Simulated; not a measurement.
# LiO (P4/mmm): reference runs

Aim: a first look at LiO with PBE, on the cell as given and on a disturbed one.

Everything below comes from runs of the program. Logs are shortened: lines on timing, memory, paths and dates and some standing lists are left out, and cuts for length are marked.

## 1. The structure

It takes space group P4/mmm (No. 123, tetragonal). The conventional cell has a = 2.672 Å, b = 2.672 Å, c = 2.132 Å, α = 90.00°, β = 90.00°, γ = 90.00°. Around O (site symmetry 4/mmm) lie 2 O at 2.13 Å and 8 Li at 2.17 Å. Li (site symmetry 4/mmm) has 2 Li at 2.13 Å and 8 O at 2.17 Å as nearest neighbours.

The cell comes from a database or a generator and needn't be the stable form of this composition.

## 2. Single point, PBE

Input file input.yaml:

```yaml
crystal:
  lattice:
    - [2.671606, 0.0, 0.0]
    - [0.0, 2.671606, 0.0]
    - [0.0, 0.0, 2.131882]
  atoms:
    - { symbol: O, position: [0.5, 0.5, 0.5] }
    - { symbol: Li, position: [0.0, 0.0, 0.0] }
kpoints:
  mp_grid: { grid: [10, 10, 12] }
scf:
  occupations: { method: fermi_dirac, width: 0.05 }
hamiltonian:
  xc: pbe
  pseudopotentials: { kind: all_electron, lapw: { basis_error: 0.001 } }
output:
  forces: true
  stress: true
  eigenvalues: true
  populations: true
```

Potentials or basis: all-electron LAPW, scalar-relativistic.

On the command line:

```console
dft run input.yaml --threads 1 --pin off --max-ram 3072MiB --backend cpu --events-out ev --progress --plain --runs-dir out
```

Log:

```text
Warning: RAYON_NUM_THREADS=1 ignored (pool sized by the plan → 1); use --threads N
O: projections on atomic orbitals take those of the free atom 1s2 2s2 2p4, of charge +0.00 (hamiltonian.pseudopotentials.projection_atoms)
Li: projections on atomic orbitals take those of the free atom 1s2 2s1, of charge +0.00 (hamiltonian.pseudopotentials.projection_atoms)
LAPW: plane waves up to 8.881 Å⁻¹, error target 1.0e-3 eV per atom; small_component_spin mean_spin; Li in spheres of 1.066 Å, 3 of its electrons in bands, Dirac shells []; O in spheres of 1.066 Å, 6 of its electrons in bands, Dirac shells [] (how accurate: hamiltonian.pseudopotentials.lapw.basis_error, Limitations)
Engine: dft, aarch64-unknown-linux-gnu
Pseudopotentials: kind: all_electron
Pseudopotential: O, LAPW, valence charge 6, lapw/all_electron/scalar/gaussian/O, Koelling and Harmon's equation, gaussian nucleus
Pseudopotential: Li, LAPW, valence charge 3, lapw/all_electron/scalar/gaussian/Li, Koelling and Harmon's equation, gaussian nucleus
Functional definition: PBE
  parameter kappa = 0.804
  parameter beta = 0.06672455060314922
  exchange = pbe_x(kappa = kappa, mu = beta*pi^2/3)
  correlation = pbe_c(beta = beta)
Crystal: 2 atoms, lattice volume = 15.216 Å³
Basis set: ecut = 300.5185708754049 eV, 163 PW (Γ), exchange–correlation at level 2
Bands: 9, of which v1, the nominal top of the filled ones, is band 5 counted from 1 (4 counted from 0)
Symmetry: 16 space group operations
Space group: P4/mmm (ITA 123), of the structure as read, at distance tolerance 2.5e-5 Å
k-points: 147 of 1200
Non-local potential: O, projectors of the file, none
Non-local potential: Li, projectors of the file, none
Initial density: superposition of atomic densities (chi_scale 0.1, normalization cell, long waves kept (reshape's long-wave potential 0.00 eV rms))
Initial wavefunctions: plane waves of lowest kinetic energy (no species holds an atomic orbital)
Functional: x = pbe(κ = 0.804, μ = 0.2195149727645171), c = pbe(β = 0.06672455060314922)
iter 1 solved again at ethr=3.60e-3 eV; its pass at ethr=1.00e-1 eV (dr2=3.24e-1 eV) is discarded
SCF iter   1: F=—  HF=-2252.909307 eV  |F-HF|=—  |Δ(HF+E_count)|=         —  Δρ=4.93e-2  dr2=3.23e-1  ethr=3.60e-3  ⟨swp⟩=2.1  Hψ=9715  notcnv=0
preconditioner: auto → none  [metal: Δε(μ)=0.021 eV  Ē_g=20.778 eV  σ=0.050 eV  W_gap=0.10  n_scr=4 (ndim 8)  ℏωp=25.2 eV  f_vac=0.000  D(μ)=0.74/eV (n_scr^D=6)  sad-step TF]
SCF iter   2: F=—  HF=-2252.633418 eV  |F-HF|=—  |Δ(HF+E_count)|=   2.76e-1  Δρ=2.14e-2  dr2=6.71e-2  ethr=3.59e-3  ⟨swp⟩=2.0  Hψ=3973  notcnv=0  defer=2
SCF iter   3: F=—  HF=-2252.620102 eV  |F-HF|=—  |Δ(HF+E_count)|=   1.33e-2  Δρ=8.47e-3  dr2=1.29e-2  ethr=7.46e-4  ⟨swp⟩=2.0  Hψ=3924  notcnv=0
iter 4 solved again at ethr=1.54e-6 eV; its pass at ethr=1.44e-4 eV (dr2=1.39e-4 eV) is discarded
SCF iter   4: F=—  HF=-2252.622002 eV  |F-HF|=—  |Δ(HF+E_count)|=         —  Δρ=1.05e-3  dr2=1.39e-4  ethr=1.54e-6  ⟨swp⟩=2.0  Hψ=6525  notcnv=0
the basis was enlarged: its passes take 219.9 KiB over the memory plan, 1 of 1 planned eigensolver slots
SCF iter   5: F=—  HF=-2252.622160 eV  |F-HF|=—  |Δ(HF+E_count)|=   1.58e-4  Δρ=1.88e-4  dr2=3.70e-6  ethr=1.54e-6  ⟨swp⟩=2.9  Hψ=3563  notcnv=0
SCF iter   6: F=—  HF=-2252.622170 eV  |F-HF|=—  |Δ(HF+E_count)|=   9.86e-6  Δρ=3.27e-5  dr2=1.08e-7  ethr=4.11e-8  ⟨swp⟩=2.9  Hψ=3582  notcnv=0
SCF iter   7: F=-2252.622170 eV  HF=-2252.622170 eV  |F-HF|=5.52e-9  |Δ(HF+E_count)|=   1.29e-7  Δρ=4.29e-6  dr2=2.34e-9  ethr=1.20e-9  ⟨swp⟩=2.2  Hψ=3361  notcnv=0
SCF 1 converged in 7 iterations: F = -2252.622170 eV  dr2 = 2.34e-9
SCF converged after 7 iterations
Free energy (F): -2252.622170 eV
Harris-Foulkes:  -2252.622170 eV  (|F-HF|=5.52e-9)
Internal energy: -2252.612918 eV  (E = F + TS)
E sigma→0 (E₀):  -2252.617544 eV
Entropy (-TS):   -0.009251 eV (-4.626 meV/atom)
Fermi energy:    4.429820 eV
--- Per-component energies (eV) ---
  E_band       = -92.859369
  E_kinetic    = 2247.163925
  E_xc         = -283.042321
  E_electrostatic = -4216.734522  (all electrons and nuclei)
  E_smearing   = -0.009251  (= −TS)
  E_closure    = 0.000000  (closes the sum)
  E_atoms      = -2243.688132  (free atoms, spherical and without spin; not in F)
  Σ components = -2252.622170   (vs F -2252.622170, Δ=0.00e0)
  Basis errors (estimates in eV, not in F): energy 1.6e-4 per atom: plane waves 1.3e-4 (6.6e-5 summed), levels above the bands 4.0e-166, relativity 1.2e-7, radial functions 3.7e-5, core shells 1.5e-6; eigenvalues (radial functions only) 2.4e-4; not estimated: angular momenta, meshes, grids; target (lapw.basis_error) 1.0e-3; muffin-tin radii Li 1.066 Å, O 1.066 Å
--- Forces (eV/Å), atoms counted from 1 ---
  atom   1  O      0.00000000     0.00000000     0.00000000
  atom   2  Li     0.00000000    -0.00000000     0.00000000
  max |Σ_I F_I| component: 1.97e-31 eV/Å
--- Stress (GPa, compression-positive) ---
        0.240370       0.000000       0.000000
        0.000000       0.240370       0.000000
        0.000000       0.000000      -5.035911
  P = ⅓ Tr σ = -1.5184 GPa (-15.184 kbar)
--- Band table (eV; the first three rows and the last of 147) ---
  k-point 0: bands = ["-39.3853", "-13.9242", "3.1062", "3.1062", "6.2642", "12.9267", "19.2010", "23.3647", "23.3647"]
  k-point 1: bands = ["-39.3713", "-13.8034", "3.1982", "3.1982", "5.6997", "12.9957", "19.4294", "23.3964", "23.3964"]
  k-point 2: bands = ["-39.3330", "-13.4541", "3.4575", "3.4575", "4.2722", "13.1127", "20.1141", "23.4555", "23.4555"]
  k-point 146: bands = ["-39.1251", "-10.2915", "0.2558", "2.6423", "2.6423", "13.4187", "14.8786", "14.8786", "28.5081"]
--- Löwdin populations: 2 sites ---
  site symbol       q [e]
     0      O      8.6918
     1     Li      2.2460
  spilling = 0.005654 (of n_electrons = 11.000000)
```

Wall time 7.5 s (1 thread of Arm Neoverse V2, shared host); peak memory 0.32 GiB.

Results:

```
Free energy            : -2252.6222 eV
Pressure               : -1.5 GPa
Band gap on the k mesh : none (metal or under the smearing width)
Loewdin charges        : O -0.69; Li +0.75 e
```

Caveat: an odd number of electrons without spin polarisation forces a metal; a magnetic or distorted state may lie lower.

## 3. Single point, PBE (atoms moved at random, drawn with an rms of 0.05 Å)

input.yaml, as its differences from that of step 2:

```diff
@@ -6,4 +6,4 @@
   atoms:
-    - { symbol: O, position: [0.5, 0.5, 0.5] }
-    - { symbol: Li, position: [0.0, 0.0, 0.0] }
+    - { symbol: O, position: [0.502576, 0.487004, 0.494233] }
+    - { symbol: Li, position: [0.01446, 0.016386, -0.017977] }
 kpoints:
```

Potentials or basis: all-electron LAPW, scalar-relativistic.

On the command line:

```console
dft run input.yaml --threads 1 --pin off --max-ram 3072MiB --backend cpu --events-out ev --progress --plain --runs-dir out
```

Log:

```text
Warning: RAYON_NUM_THREADS=1 ignored (pool sized by the plan → 1); use --threads N
O: projections on atomic orbitals take those of the free atom 1s2 2s2 2p4, of charge +0.00 (hamiltonian.pseudopotentials.projection_atoms)
Li: projections on atomic orbitals take those of the free atom 1s2 2s1, of charge +0.00 (hamiltonian.pseudopotentials.projection_atoms)
LAPW: plane waves up to 8.881 Å⁻¹, error target 1.0e-3 eV per atom; small_component_spin mean_spin; Li in spheres of 1.023 Å, 3 of its electrons in bands, Dirac shells []; O in spheres of 1.066 Å, 6 of its electrons in bands, Dirac shells [] (how accurate: hamiltonian.pseudopotentials.lapw.basis_error, Limitations)
[... 9 set-up lines as earlier in the session ...]
Crystal: 2 atoms, lattice volume = 15.216 Å³
Basis set: ecut = 300.51857087558716 eV, 163 PW (Γ), exchange–correlation at level 2
Bands: 9, of which v1, the nominal top of the filled ones, is band 5 counted from 1 (4 counted from 0)
Symmetry: 1 space group operations
Space group: P1 (ITA 1), of the structure as read, at distance tolerance 2.5e-5 Å
k-points: 604 of 1200 (time reversal used)
[... 5 set-up lines as earlier in the session ...]
iter 1 solved again at ethr=3.66e-3 eV; its pass at ethr=1.00e-1 eV (dr2=3.30e-1 eV) is discarded
SCF iter   1: F=—  HF=-2252.906458 eV  |F-HF|=—  |Δ(HF+E_count)|=         —  Δρ=4.95e-2  dr2=3.29e-1  ethr=3.66e-3  ⟨swp⟩=2.1  Hψ=39568  notcnv=0
preconditioner: auto → none  [metal: Δε(μ)=0.012 eV  Ē_g=20.798 eV  σ=0.050 eV  W_gap=0.06  n_scr=4 (ndim 8)  ℏωp=25.2 eV  f_vac=0.000  D(μ)=0.74/eV (n_scr^D=6)  sad-step TF]
SCF iter   2: F=—  HF=-2252.628179 eV  |F-HF|=—  |Δ(HF+E_count)|=   2.78e-1  Δρ=2.16e-2  dr2=6.97e-2  ethr=3.66e-3  ⟨swp⟩=2.0  Hψ=16320  notcnv=0  defer=5
SCF iter   3: F=—  HF=-2252.614613 eV  |F-HF|=—  |Δ(HF+E_count)|=   1.36e-2  Δρ=8.53e-3  dr2=1.32e-2  ethr=7.74e-4  ⟨swp⟩=2.0  Hψ=16147  notcnv=0
iter 4 solved again at ethr=1.53e-6 eV; its pass at ethr=1.47e-4 eV (dr2=1.38e-4 eV) is discarded
SCF iter   4: F=—  HF=-2252.616598 eV  |F-HF|=—  |Δ(HF+E_count)|=         —  Δρ=1.05e-3  dr2=1.38e-4  ethr=1.53e-6  ⟨swp⟩=2.0  Hψ=26866  notcnv=0
the basis was enlarged: its passes take 247.9 KiB over the memory plan, 1 of 1 planned eigensolver slots
SCF iter   5: F=—  HF=-2252.616752 eV  |F-HF|=—  |Δ(HF+E_count)|=   1.54e-4  Δρ=1.89e-4  dr2=3.74e-6  ethr=1.53e-6  ⟨swp⟩=2.9  Hψ=14684  notcnv=0
SCF iter   6: F=—  HF=-2252.616759 eV  |F-HF|=—  |Δ(HF+E_count)|=   6.95e-6  Δρ=3.17e-5  dr2=1.01e-7  ethr=4.15e-8  ⟨swp⟩=3.0  Hψ=14815  notcnv=0
SCF iter   7: F=-2252.616759 eV  HF=-2252.616759 eV  |F-HF|=5.49e-9  |Δ(HF+E_count)|=   1.11e-7  Δρ=4.64e-6  dr2=2.59e-9  ethr=1.12e-9  ⟨swp⟩=2.2  Hψ=13870  notcnv=0
SCF 1 converged in 7 iterations: F = -2252.616759 eV  dr2 = 2.59e-9
SCF converged after 7 iterations
Free energy (F): -2252.616759 eV
Harris-Foulkes:  -2252.616759 eV  (|F-HF|=5.49e-9)
Internal energy: -2252.607484 eV  (E = F + TS)
E sigma→0 (E₀):  -2252.612122 eV
Entropy (-TS):   -0.009275 eV (-4.638 meV/atom)
Fermi energy:    4.420922 eV
--- Per-component energies (eV) ---
  E_band       = -92.891398
  E_kinetic    = 2247.250408
  E_xc         = -283.062665
  E_electrostatic = -4216.795227  (all electrons and nuclei)
  E_smearing   = -0.009275  (= −TS)
  E_closure    = 0.000000  (closes the sum)
  E_atoms      = -2243.688132  (free atoms, spherical and without spin; not in F)
  Σ components = -2252.616759   (vs F -2252.616759, Δ=0.00e0)
  Basis errors (estimates in eV, not in F): energy 1.8e-4 per atom: plane waves 1.3e-4 (7.1e-5 summed), levels above the bands 3.7e-169, relativity 1.2e-7, radial functions 4.6e-5, core shells 1.5e-6; eigenvalues (radial functions only) 2.2e-4; not estimated: angular momenta, meshes, grids; target (lapw.basis_error) 1.0e-3; muffin-tin radii Li 1.023 Å, O 1.066 Å
--- Forces (eV/Å), atoms counted from 1 ---
  atom   1  O      0.04795470     0.11142688    -0.02508146
  atom   2  Li    -0.04795551    -0.11142936     0.02508076
  max |Σ_I F_I| component: 2.48e-6 eV/Å
--- Stress (GPa, compression-positive) ---
        0.725938       0.304997      -0.058660
        0.304997       0.565034      -0.139720
       -0.058660      -0.139720      -4.867412
  P = ⅓ Tr σ = -1.1921 GPa (-11.921 kbar)
--- Band table (eV; the first three rows and the last of 604) ---
  k-point 0: bands = ["-39.3774", "-13.9289", "3.0945", "3.1099", "6.2543", "12.8900", "19.1209", "23.4154", "23.5341"]
  k-point 1: bands = ["-39.3634", "-13.8084", "3.1865", "3.2015", "5.6902", "12.9601", "19.3476", "23.4467", "23.5704"]
  k-point 2: bands = ["-39.3249", "-13.4596", "3.4456", "3.4588", "4.2642", "13.0826", "20.0260", "23.4953", "23.5960"]
  k-point 603: bands = ["-39.1165", "-10.3013", "0.2394", "2.6207", "2.6389", "13.4577", "14.8875", "14.9165", "28.4770"]
--- Löwdin populations: 2 sites ---
  site symbol       q [e]
     0      O      8.6922
     1     Li      2.2456
  spilling = 0.005657 (of n_electrons = 11.000000)
```

populations.tsv:

```text
# site	symbol	l	j	q
# orbitals = lowdin
# n_electrons = 11.000000
# spilling = 0.005657
# projection_atom_O: 1s2 2s2 2p4
# projection_atom_Li: 1s2 2s1
0	O	0_1S	-	1.998826
0	O	0_2S	-	1.867700
0	O	1_2P	-	4.825693
1	Li	0_1S	-	1.967258
1	Li	0_2S	-	0.278300
```

Wall time 44 s (1 thread of Arm Neoverse V2, shared host); peak memory 0.55 GiB.

Results:

```yaml
Free_energy: -2252.6168 eV
Pressure: -1.2 GPa
Largest_force: 0.124 eV/Å
Band_gap_on_the_k_mesh: none (metal or under the smearing width)
Loewdin_charges: O -0.69; Li +0.75 e
```

Forces in eV/Å, atoms in the order of the input:
```
O    0.048  0.111 -0.025
Li  -0.048 -0.111  0.025
```

Stress tensor (GPa, compression positive):
```
 0.73  0.30 -0.06
 0.30  0.57 -0.14
-0.06 -0.14 -4.87
```

Levels at points of the mesh, in eV from the Fermi level:
```tsv
k point	band 1	band 2	band 3	band 4	band 5	band 6	band 7	band 8
(0.00, 0.00, 0.00)	-43.80	-18.35	-1.33	-1.31	1.83	8.47	14.70	18.99
(0.00, 0.00, -0.50)	-43.59	-15.97	-5.38	0.24	0.24	8.62	16.46	18.56
(0.00, -0.50, 0.00)	-43.76	-17.82	-4.62	-0.72	2.05	9.42	14.31	15.95
(0.00, -0.50, -0.50)	-43.56	-15.27	-5.05	-2.93	0.54	12.28	12.83	15.50
(-0.50, 0.00, 0.00)	-43.76	-17.82	-4.62	-0.72	2.05	9.46	14.09	16.17
(-0.50, 0.00, -0.50)	-43.56	-15.27	-5.05	-2.94	0.55	12.31	12.93	15.37
(-0.50, -0.50, 0.00)	-43.73	-17.04	-4.53	-4.52	2.21	11.18	14.32	14.54
(-0.50, -0.50, -0.50)	-43.54	-14.72	-4.18	-1.80	-1.78	9.04	10.47	10.50
```

Caveat: an odd number of electrons without spin polarisation forces a metal; a magnetic or distorted state may lie lower.
